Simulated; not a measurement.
# KLaGeSe4: a single-point run

Aim: the field gradients at the nuclei of KLaGeSe4, from a sound single-point run.

Program: an electronic-structure code. Level of theory: DFT, PBE, plane-wave PAW, default files, scalar-relativistic, frozen cores. These are calculated values, not measurements.

**1. Starting point**

It takes space group P2_1 (No. 4, monoclinic). Conventional cell: a = 7.000 Å, b = 7.126 Å, c = 9.201 Å, α = 90.00°, β = 107.64°, γ = 90.00°. K (site symmetry 1) has 8 Se at 3.45 to 3.92 Å as nearest neighbours. Around La (site symmetry 1) lie 7 Se at 3.05 to 3.21 Å. Ge (site symmetry 1) is surrounded by 4 Se at 2.35 to 2.39 Å. Around Se (site symmetry 1) lie 1 Ge at 2.39 Å and 2 La at 3.08 to 3.21 Å and 1 K at 3.45 Å. Se (site symmetry 1) is surrounded by 1 Ge at 2.39 Å and 2 La at 3.10 to 3.12 Å. Around Se (site symmetry 1) lie 1 Ge at 2.39 Å and 2 La at 3.14 to 3.15 Å. Se (site symmetry 1) has 1 Ge at 2.35 Å and 1 La at 3.05 Å as nearest neighbours.

Coordinates:

```
CELL_PARAMETERS angstrom
6.99967 0.00000 0.00000
0.00000 7.12578 0.00000
-2.78753 0.00000 8.76873
ATOMIC_POSITIONS crystal
K 0.74196 0.49166 0.93663
K 0.25804 0.99166 0.06337
La 0.76690 0.50294 0.44587
La 0.23310 0.00294 0.55413
Ge 0.21741 0.47093 0.31717
Ge 0.78259 0.97093 0.68283
Se 0.58168 0.91773 0.42543
Se 0.41832 0.41773 0.57457
Se 0.01258 0.74484 0.28360
Se 0.98742 0.24484 0.71640
Se 0.02893 0.72786 0.73052
Se 0.97107 0.22786 0.26948
Se 0.41794 0.46743 0.15319
Se 0.58206 0.96743 0.84681
```

**2. The run**

Contents of input.yaml:

```yaml
crystal:
  lattice:
    - [6.999672, 0.0, 0.0]
    - [0.0, 7.125784, 0.0]
    - [-2.787531, 0.0, 8.768728]
  atoms:
    - { symbol: K, position: [0.741961, 0.491658, 0.936626] }
    - { symbol: K, position: [0.258039, 0.991658, 0.063374] }
    - { symbol: La, position: [0.766896, 0.502935, 0.445866] }
    - { symbol: La, position: [0.233104, 0.002935, 0.554134] }
    - { symbol: Ge, position: [0.21741, 0.47093, 0.317169] }
    - { symbol: Ge, position: [0.78259, 0.97093, 0.682831] }
    - { symbol: Se, position: [0.581678, 0.917733, 0.425426] }
    - { symbol: Se, position: [0.418322, 0.417733, 0.574574] }
    - { symbol: Se, position: [0.012581, 0.744838, 0.283605] }
    - { symbol: Se, position: [0.987419, 0.244838, 0.716395] }
    - { symbol: Se, position: [0.028926, 0.727859, 0.730522] }
    - { symbol: Se, position: [0.971074, 0.227859, 0.269478] }
    - { symbol: Se, position: [0.417937, 0.467426, 0.153187] }
    - { symbol: Se, position: [0.582063, 0.967426, 0.846813] }
kpoints:
  mp_grid: { grid: [4, 4, 3] }
scf:
  occupations: { method: gaussian, width: 5.0 }
  max_iter: 80
hamiltonian:
  xc: pbe
  pseudopotentials: { kind: paw, frozen_core: stored }
output:
  forces: true
  stress: true
  populations: true
  efg: { quadrupole_moments_barn: { K: 0.0603, La: 0.206, Ge: -0.196 } }
```

Run with:

```bash
> dft run input.yaml --threads 1 --pin off --max-ram 3072MiB --backend cpu --events-out ev --progress --plain --runs-dir out
```

Log:

```text
Warning: RAYON_NUM_THREADS=1 ignored (pool sized by the plan → 1); use --threads N
La: projections on atomic orbitals take those of the free atom [Kr 4d10] 4f0 5s2 5p6 5d1 6s2, of charge +0.00 (hamiltonian.pseudopotentials.projection_atoms); the dataset's partial waves leave at most 1.9e-5 of an orbital's norm unspanned inside its sphere
band count auto-derived: 258 (N_el = 196.0; filled up to band 98; 118 by the electrons, moments and atoms)
La: output.efg is read without spin–orbit coupling, which moves field gradients at and beside such atoms by some per cent and up to a factor of two; PAW files take it under magnetization.noncollinear and magnetization.spin_orbit
Engine: dft, x86_64-unknown-linux-gnu
Pseudopotentials: kind: paw
Pseudopotential: K, paw, valence charge 9, recommended cutoff 420 eV (normal), K.paw
Pseudopotential: La, paw, valence charge 11, recommended cutoff 420 eV (normal), La.paw
Pseudopotential: Ge, paw, valence charge 14, recommended cutoff 420 eV (normal), Ge.paw
Pseudopotential: Se, paw, valence charge 16, recommended cutoff 420 eV (normal), Se.paw
Functional definition: PBE
  parameter kappa = 0.804
  parameter beta = 0.06672455060314922
  exchange = pbe_x(kappa = kappa, mu = beta*pi^2/3)
  correlation = pbe_c(beta = beta)
Crystal: 14 atoms, lattice volume = 437.368 Å³
Basis set: ecut = 420 eV, 8541 PW (Γ), exchange–correlation on 96×96×128 points (8 copies of the dense FFT grid, shifted against one another)
Bands: 258, of which v1, the nominal top of the filled ones, is band 98 counted from 1 (97 counted from 0)
Symmetry: 2 space group operations
Space group: P21 (ITA 4), of the structure as read, at distance tolerance 7.6e-5 Å
k-points: 21 of 48 (time reversal used)
Non-local potential: K, projectors of the file, l = 0: 3, l = 1: 2, l = 2: 2
Non-local potential: La, projectors of the file, l = 0: 3, l = 1: 2, l = 2: 2, l = 3: 3
Non-local potential: Ge, projectors of the file, l = 0: 2, l = 1: 2, l = 2: 3, l = 3: 1
Non-local potential: Se, projectors of the file, l = 0: 2, l = 1: 2, l = 2: 3, l = 3: 1
PAW form: soft (Blöchl's): semilocal exchange-correlation on the pseudo side does not see the compensation charge
PAW one-centre angular grid: K, 110 points (default); XC on 64 Gauss nodes
PAW one-centre angular grid: La, 590 points (default); XC on 64 Gauss nodes
PAW one-centre angular grid: Ge, 590 points (default); XC on 64 Gauss nodes
PAW one-centre angular grid: Se, 590 points (default); XC on 64 Gauss nodes
Initial density: superposition of atomic densities (neutral atoms: chi_scale 0, normalization atom), corrected by the library's trained network
Initial wavefunctions: pseudopotential atomic-orbital guess
Functional: x = pbe(κ = 0.804, μ = 0.2195149727645171), c = pbe(β = 0.06672455060314922)
SCF iter   1: F=—  HF=-67990.547148 eV  |F-HF|=—  |Δ(HF+E_count)|=         —  Δρ=1.51e-1  dr2=1.89e2  ethr=1.77e-3  ⟨swp⟩=8.7  Hψ=34947  notcnv=0
preconditioner: auto → LDOS  [metal: Δε(μ)=1.595 eV  Ē_g=20.439 eV  σ=5.000 eV  W_gap=0.18  n_scr=106 (ndim 8)  ℏωp=16.7 eV  f_vac=0.130  D(μ)=9.56/eV (n_scr^D=50)  β→1.0]
SCF iter   2: F=—  HF=-67975.846559 eV  |F-HF|=—  |Δ(HF+E_count)|=    1.47e1  Δρ=2.00e-2  dr2=5.59e0  ethr=1.77e-3  ⟨swp⟩=2.0  Hψ=9689  notcnv=0
SCF iter   3: F=—  HF=-67975.596395 eV  |F-HF|=—  |Δ(HF+E_count)|=   2.50e-1  Δρ=1.85e-2  dr2=1.72e0  ethr=1.77e-3  ⟨swp⟩=2.0  Hψ=7601  notcnv=0
SCF iter   4: F=—  HF=-67975.299428 eV  |F-HF|=—  |Δ(HF+E_count)|=   2.97e-1  Δρ=6.24e-3  dr2=2.77e-1  ethr=8.80e-4  ⟨swp⟩=1.0  Hψ=6237  notcnv=0
SCF iter   5: F=—  HF=-67975.262005 eV  |F-HF|=—  |Δ(HF+E_count)|=   3.74e-2  Δρ=2.61e-3  dr2=4.48e-2  ethr=1.41e-4  ⟨swp⟩=1.9  Hψ=5589  notcnv=0
SCF iter   6: F=—  HF=-67975.255499 eV  |F-HF|=—  |Δ(HF+E_count)|=   6.51e-3  Δρ=7.70e-4  dr2=4.32e-3  ethr=2.29e-5  ⟨swp⟩=2.0  Hψ=5849  notcnv=0
SCF iter   7: F=—  HF=-67975.254977 eV  |F-HF|=—  |Δ(HF+E_count)|=   5.22e-4  Δρ=4.50e-4  dr2=1.46e-3  ethr=2.20e-6  ⟨swp⟩=2.0  Hψ=5628  notcnv=0
SCF iter   8: F=—  HF=-67975.254774 eV  |F-HF|=—  |Δ(HF+E_count)|=   2.02e-4  Δρ=1.66e-4  dr2=2.00e-4  ethr=7.45e-7  ⟨swp⟩=1.0  Hψ=5418  notcnv=0
SCF iter   9: F=—  HF=-67975.254743 eV  |F-HF|=—  |Δ(HF+E_count)|=   3.17e-5  Δρ=2.43e-5  dr2=4.48e-6  ethr=1.02e-7  ⟨swp⟩=2.0  Hψ=5484  notcnv=0
SCF iter  10: F=—  HF=-67975.254990 eV  |F-HF|=—  |Δ(HF+E_count)|=   2.48e-4  Δρ=4.33e-6  dr2=1.43e-7  ethr=2.29e-9  ⟨swp⟩=1.9  Hψ=6511  notcnv=0
SCF iter  11: F=-67975.254990 eV  HF=-67975.254990 eV  |F-HF|=1.88e-9  |Δ(HF+E_count)|=   1.70e-8  Δρ=7.03e-7  dr2=3.11e-9  ethr=5.10e-11  ⟨swp⟩=9.7  Hψ=20512  notcnv=0
SCF 1 converged in 11 iterations: F = -67975.254990 eV  dr2 = 3.11e-9
SCF converged after 11 iterations
Free energy (F): -67975.254990 eV
Harris-Foulkes:  -67975.254990 eV  (|F-HF|=1.88e-9)
Internal energy: -67881.175071 eV  (E = F + TS)
E sigma→0 (E₀):  -67928.215031 eV
Entropy (-TS):   -94.079919 eV (-6719.994 meV/atom)
Fermi energy:    6.511905 eV
--- Per-component energies (eV) ---
  E_band       = -3981.163332
  E_kinetic    = 2087.550634
  E_local      = -31268.685124  (includes V_loc(G=0)·N_el)
  E_nonlocal   = -3668.827581
  E_hartree    = 14739.049960
  E_xc         = -1519.451949
  E_vxc        = -1520.862629  (∫ρ·V_xc dr)
  E_paw        = -31751.797849  (= ΣΔE_a)
  E_vpaw       = 911.563163  (= ΣTr[D̂ρ^β])
  E_aug_tail   = -0.004132  (compensation charges beyond the density's cutoff)
  E_ewald      = -16499.009031
  E_smearing   = -94.079919  (= −TS)
  E_closure    = -0.000000  (closes the sum)
  Σ components = -67975.254990   (vs F -67975.254990, Δ=0.00e0)
--- Forces (eV/Å), atoms counted from 1 ---
  atom   1  K     -0.04672126     0.00444804     0.03130560
  atom   2  K      0.04672126     0.00444804    -0.03130560
  atom   3  La     0.11552757    -0.11187493     0.05627767
  atom   4  La    -0.11552757    -0.11187493    -0.05627767
  atom   5  Ge     0.11456837     0.17665287     0.01608640
  atom   6  Ge    -0.11456837     0.17665287    -0.01608640
  atom   7  Se    -0.14965054    -0.07848201    -2.33558365
  atom   8  Se     0.14965054    -0.07848201     2.33558365
  atom   9  Se    -1.04742227     1.69863641    -0.99936288
  atom  10  Se     1.04742227     1.69863641     0.99936288
  atom  11  Se     1.42174784    -1.62592240     1.05748717
  atom  12  Se    -1.42174784    -1.62592240    -1.05748717
  atom  13  Se     1.49944575    -0.06345031    -2.19408978
  atom  14  Se    -1.49944575    -0.06345031     2.19408978
  max |Σ_I F_I| component: 1.53e-5 eV/Å
--- Stress (GPa, compression-positive) ---
       13.254211       0.000000      -0.393437
        0.000000      11.229153      -0.000000
       -0.393437      -0.000000      12.699313
  P = ⅓ Tr σ = 12.3942 GPa (123.942 kbar)
--- PAW observables at the nuclei: V_zz in 10²¹ V/m², potentials from the cell's mean, atoms counted from 1 ---
  atom   1  K  V_zz =    -0.091881   η = 0.6271   by run symmetry: allowed   C_q = -0.1340 MHz
            electrostatic potential = -2066.255197 V   contact ρ = none
  atom   2  K  V_zz =    -0.091881   η = 0.6271   by run symmetry: allowed   C_q = -0.1340 MHz
            electrostatic potential = -2066.255197 V   contact ρ = none
  atom   3  La V_zz =    -1.711138   η = 0.7391   by run symmetry: allowed   C_q = -8.5233 MHz
            electrostatic potential = -9875.573527 V   contact ρ = none
  atom   4  La V_zz =    -1.711138   η = 0.7391   by run symmetry: allowed   C_q = -8.5233 MHz
            electrostatic potential = -9875.573527 V   contact ρ = none
  atom   5  Ge V_zz =    -0.525559   η = 0.2047   by run symmetry: allowed   C_q = +2.4908 MHz
            electrostatic potential = -4319.038989 V   contact ρ = none
  atom   6  Ge V_zz =    -0.525559   η = 0.2047   by run symmetry: allowed   C_q = +2.4908 MHz
            electrostatic potential = -4319.038989 V   contact ρ = none
  atom   7  Se V_zz =    +7.023941   η = 0.1777   by run symmetry: allowed
            electrostatic potential = -4707.418165 V   contact ρ = none
  atom   8  Se V_zz =    +7.023941   η = 0.1777   by run symmetry: allowed
            electrostatic potential = -4707.418165 V   contact ρ = none
  atom   9  Se V_zz =    +7.585848   η = 0.0380   by run symmetry: allowed
            electrostatic potential = -4707.414425 V   contact ρ = none
  atom  10  Se V_zz =    +7.585848   η = 0.0380   by run symmetry: allowed
            electrostatic potential = -4707.414425 V   contact ρ = none
  atom  11  Se V_zz =    +7.357141   η = 0.0280   by run symmetry: allowed
            electrostatic potential = -4707.416875 V   contact ρ = none
  atom  12  Se V_zz =    +7.357141   η = 0.0280   by run symmetry: allowed
            electrostatic potential = -4707.416875 V   contact ρ = none
  atom  13  Se V_zz =    +7.196604   η = 0.1867   by run symmetry: allowed
            electrostatic potential = -4707.438411 V   contact ρ = none
  atom  14  Se V_zz =    +7.196604   η = 0.1867   by run symmetry: allowed
            electrostatic potential = -4707.438411 V   contact ρ = none
--- Band table (eV; the first three rows and the last of 21) ---
  k-point 0: bands = ["-41.9712", "-41.9712", "-41.9632", "-41.9632", "-41.9595", "-41.9594", "-41.9506", "-41.9506", "-41.9498", "-41.9498", "-41.9433", "-41.9433", "-41.9419", "-41.9419", "-41.9394", "-41.9394", "-41.9392", "-41.9392", "-41.9383", "-41.9383", "-41.9164", "-41.9164", "-41.9156", "-41.9156", "-41.9083", "-41.9083", "-41.9056", "-41.9056", "-41.9023", "-41.9022", "-41.8996", "-41.8996", "-41.8982", "-41.8982", "-41.8971", "-41.8970", "-41.8714", "-41.8714", "-41.8699", "-41.8699", "-23.1861", "-23.1769", "-22.9462", "-22.9451", "-18.3666", "-18.3666", "-18.3544", "-18.3544", "-18.3481", "-18.3480", "-18.3229", "-18.3228", "-18.3118", "-18.3118", "-8.4191", "-8.1775", "-8.0976", "-8.0134", "-7.7585", "-7.7167", "-7.4318", "-7.1286", "-6.6912", "-6.6731", "-6.6010", "-6.5987", "-6.5442", "-6.5351", "-6.4827", "-6.4728", "-6.4048", "-6.2387", "-6.0506", "-6.0450", "-1.8541", "-1.7726", "1.5579", "1.8390", "1.9680", "2.1234", "2.3661", "2.5281", "2.6905", "3.3362", "3.4133", "3.5429", "3.5712", "3.7218", "3.8026", "4.0252", "4.2132", "4.2973", "4.3499", "4.5376", "4.5991", "4.7334", "4.8427", "5.0960", "7.1302", "7.1922", "8.9819", "9.1250", "9.1474", "9.5046", "9.5472", "9.8430", "9.9857", "10.0028", "10.4276", "10.6476", "10.7281", "10.7284", "10.9195", "11.1341", "11.2694", "11.4191", "11.5754", "11.5892", "11.6926", "11.8428", "12.0660", "12.2511", "12.3067", "12.3774", "12.4362", "12.4477", "12.5227", "12.6102", "12.6297", "12.6815", "12.6822", "12.7718", "12.7924", "12.8457", "12.9192", "12.9577", "13.1102", "13.2007", "13.4823", "13.6111", "13.6264", "13.7106", "13.7829", "14.0058", "14.0414", "14.2940", "14.5069", "14.5460", "14.7403", "14.8039", "14.8451", "14.9039", "15.2717", "15.3162", "15.4990", "15.6419", "15.8189", "15.9231", "16.1420", "16.1555", "16.4095", "16.4939", "16.8988", "16.9193", "17.2712", "17.2787", "17.3972", "17.4331", "17.5748", "17.6748", "17.9350", "18.3087", "18.3344", "18.5468", "18.9121", "18.9657", "19.1629", "19.3236", "19.4662", "19.4941", "19.6568", "19.7682", "19.8602", "20.0037", "20.2812", "20.3410", "20.4740", "20.6600", "20.8880", "20.9168", "20.9877", "21.1089", "21.4379", "21.5108", "21.6821", "21.7240", "21.7614", "22.0094", "22.3576", "22.4229", "22.5364", "22.5936", "22.8092", "22.8972", "23.0808", "23.1575", "23.3898", "23.4961", "23.5976", "23.6320", "24.0101", "24.0617", "24.1537", "24.3361", "24.3573", "24.4598", "24.6664", "24.7503", "24.9288", "24.9920", "25.1498", "25.3709", "25.4761", "25.5659", "25.8686", "25.9343", "26.0618", "26.0791", "26.2862", "26.3739", "26.5519", "26.6008", "26.6355", "26.9396", "26.9729", "27.2294", "27.4196", "27.4325", "27.5688", "27.6540", "27.7689", "27.9309", "28.0646", "28.0790", "28.2057", "28.3949", "28.5413", "28.5918", "28.6591", "28.7020", "28.7821", "28.9617", "28.9908", "29.0996", "29.2768", "29.3051", "29.4818", "29.5147"]
[... 3 lines left out ...]
--- Löwdin populations: 14 sites ---
  site symbol       q [e]
     0      K      8.3813
     1      K      8.3813
     2     La     11.0295
     3     La     11.0295
     4     Ge     13.9112
     5     Ge     13.9112
     6     Se     15.8758
     7     Se     15.8758
     8     Se     15.8805
     9     Se     15.8805
    10     Se     15.8895
    11     Se     15.8895
    12     Se     15.9101
    13     Se     15.9101
  spilling = 0.011451 (of n_electrons = 196.000000)
```

Run time: 2 min. Hardware: 1 thread of AMD EPYC 9R45 (Zen 5), shared host; peak memory 2.3 GiB.

**3. A second look at the input**

This run ends as converged, with warnings (gradients without spin orbit). It gives a largest force of 2.7 eV/Å, which is large; a structure far from rest gives such values too, whatever the setting.

Look at the input: scf.occupations.method is gaussian; scf.occupations.width is 5.0. Occupations are smeared over electronvolts, wider than many features of the bands.

Run again and compare: set scf.occupations.method to fermi_dirac and scf.occupations.width to 0.02.

**4. Second run, to compare**

Other changes include scf.max_iter.

Changes to input.yaml since step 2:

```diff
@@ -23,4 +23,3 @@
 scf:
-  occupations: { method: gaussian, width: 5.0 }
-  max_iter: 80
+  occupations: { method: fermi_dirac, width: 0.02 }
 hamiltonian:
```

Run with:

```bash
> dft run input.yaml --threads 1 --pin off --max-ram 3072MiB --backend cpu --events-out ev --progress --plain --runs-dir out
```

Excerpt of the output:

```text
[...]
Basis set: ecut = 420 eV, 8541 PW (Γ), exchange–correlation on 96×96×128 points (8 copies of the dense FFT grid, shifted against one another)
[...]
k-points: 21 of 48 (time reversal used)
[...]
SCF iter   1: F=—  HF=-67935.163913 eV  |F-HF|=—  |Δ(HF+E_count)|=         —  Δρ=2.12e-3  dr2=1.21e-2  ethr=1.77e-3  ⟨swp⟩=6.0  Hψ=9143  notcnv=0
preconditioner: auto → Resta (q_TF=auto, 2.387 Å⁻¹)  ε∞=3.7  [insulator: Δε(μ)=1.595 eV  Ē_g=10.111 eV  σ=0.020 eV  W_gap=1.00  n_scr=106 (ndim 8)  ℏωp=16.7 eV  f_vac=0.130  D(μ)=0.00/eV (n_scr^D=0)  ε∞_Penn≈3.7]
SCF iter   2: F=—  HF=-67935.167753 eV  |F-HF|=—  |Δ(HF+E_count)|=   3.84e-3  Δρ=1.20e-3  dr2=2.82e-3  ethr=6.17e-6  ⟨swp⟩=2.0  Hψ=4224  notcnv=0  defer=329
[...]
SCF iter   7: F=—  HF=-67935.171546 eV  |F-HF|=—  |Δ(HF+E_count)|=   5.77e-7  Δρ=4.50e-6  dr2=1.18e-7  ethr=4.74e-10  ⟨swp⟩=3.0  Hψ=3960  notcnv=0  defer=329
SCF iter   8: F=-67935.171546 eV  HF=-67935.171546 eV  |F-HF|=2.03e-8  |Δ(HF+E_count)|=   9.51e-8  Δρ=1.50e-6  dr2=1.17e-8  ethr=5.10e-11  ⟨swp⟩=8.9  Hψ=11550  notcnv=0
[...]
SCF converged after 8 iterations
Free energy (F): -67935.171546 eV
[...]
E sigma→0 (E₀):  -67935.171546 eV
Fermi energy:    6.573560 eV
[...]
  P = ⅓ Tr σ = 0.0020 GPa (0.020 kbar)
[...]
```

Wall time 46 s (1 thread of AMD EPYC 9R45 (Zen 5), shared host); peak memory 1.2 GiB.

The printed gradients, by site:

```tsv
site	atoms	first shell	V_zz (10²¹ V/m²)	η	C_Q (MHz)
K	1, 2	8 Se at 3.45–3.92 Å	0.76	0.29	1.12 (³⁹K)
La	3, 4	7 Se at 3.05–3.21 Å	-5.59	0.53	-27.8 (¹³⁹La)
Ge	5, 6	4 Se at 2.35–2.39 Å	-1.88	0.65	8.89 (⁷³Ge)
Se7	7, 8	1 Ge at 2.39 Å; also 2 La at 3.08–3.21 Å	28.8	0.18	–
Se9	9, 10	1 Ge at 2.39 Å; also 2 La at 3.10–3.12 Å	29.9	0.04	–
Se11	11, 12	1 Ge at 2.39 Å; also 2 La at 3.14–3.15 Å	28.6	0.07	–
Se13	13, 14	1 Ge at 2.35 Å; also 1 La at 3.05 Å	34.4	0.11	–
```

V_zz is the principal component of the electric field gradient with the largest magnitude, η = (V_xx − V_yy)/V_zz and C_Q = eQV_zz/h. Nuclear quadrupole moments: year-2017 set (Pyykkö). A dash under C_Q marks elements without a common quadrupolar isotope.

```csv
run,ending,energy change,pressure (GPa),gap (eV),force (eV/Å),cycles,time
first try,converged,+496.9 meV/atom (σ→0),12.4,2.01,2.66,11,2 min
second try,converged,0,0.0,1.60,0.05,8,46 s
```

**5. What came out**

| quantity | value |
| --- | --- |
| first try | converged, 11 SCF cycles |
| fault in the input | smearing far too wide |
| second try | converged, 8 SCF cycles |
| energy (zero set by the potentials) | -67935.1715 eV |
| pressure | 0.00 GPa |
| gap on the mesh | 1.60 eV |
| largest force | 0.050 eV/Å |
| largest V_zz in size | 34.4 × 10²¹ V/m² at Se13 |

Both runs converge, but the first lies +496.9 meV/atom from the second (σ→0 energies, a poor extrapolation at such a width); on mending, the pressure goes from 12.4 to 0.0 GPa, the gap on the mesh goes from 2.01 to 1.60 eV, the largest force goes from 2.66 to 0.05 eV/Å. The second, on usual settings, is the one to trust of the two, though its own convergence isn't tested here. The largest force in the second run is 0.050 eV/Å, so the atoms are not at their relaxed places.

These are semilocal Kohn-Sham gaps, which aren't the measured quantity. Such gaps usually fall short of the measured ones.
